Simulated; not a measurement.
Runs of the program on InAs. It takes space group Fm-3m (No. 225, cubic). The conventional cell has a = 5.755 Å, b = 5.755 Å, c = 5.755 Å, α = 90.00°, β = 90.00°, γ = 90.00°. In (site symmetry m-3m) has 6 As at 2.88 Å as nearest neighbours. As (site symmetry m-3m) is surrounded by 6 In at 2.88 Å. Measurements of this composition are mostly on another form, of space group No. 216.

```tsv
task	level	spin	cell	k mesh	cutoff (eV)	points for each segment of the path	gap on the mesh (eV)	pressure (GPa)	relaxed volume (Å³/atom)
band structure	r2SCAN	SOC, no magnetisation	as given	6 × 6 × 6	500	14	none	-2.2	-
relaxation of cell and atoms	RPBE+D3(BJ)	off	relaxed	8 × 8 × 8	420	-	none	0.0	19.12
relaxation of cell and atoms	PBEsol+D4	off	relaxed	8 × 8 × 8	420	-	none	0.0	(a)
relaxation of cell and atoms	PBEsol+D3(BJ)	off	relaxed	8 × 8 × 8	420	-	none	0.0	21.74
```

Alike in all rows: potentials or basis built-in PAW; smearing fermi-dirac 0.05 eV.

Q: Estimate the missing entries.

A: (a) 22.10.

Caveats: the PAW data sets come from PBE, with cores solved anew for the run's functional, which leaves a small shift of forces and pressure; the plane-wave basis is chosen anew once the cell has moved, so the energies of steps on either side of that aren't comparable (some runs); pairwise dispersion overbinds metals, which lowers pressure and volume (some runs); the volume moved by over 15 % (some runs).

A k mesh can miss the band edges, and rows without SOC leave out spin-orbit coupling on As, In.

A gap of «none» marks a metal or a gap under the smearing width.

Runs at the PBE level aren't shown here.

Wall-clock times with 2 atoms in the input: PBEsol+D4 cell relaxation, 1.8 s; PBEsol+D3(BJ) cell relaxation, 1.9 s; RPBE+D3(BJ) cell relaxation, 2 s; r2SCAN band structure with spin-orbit coupling, 12 s. They ran on 2 threads of AMD EPYC 9R45 (Zen 5). Launch command: `dft run input.yaml --threads 2 --pin off --max-ram 5632MiB --backend cpu --events-out ev --progress --plain --runs-dir out`. Each time covers all that its run computed. The hosts were shared with other jobs. The program was a development build.
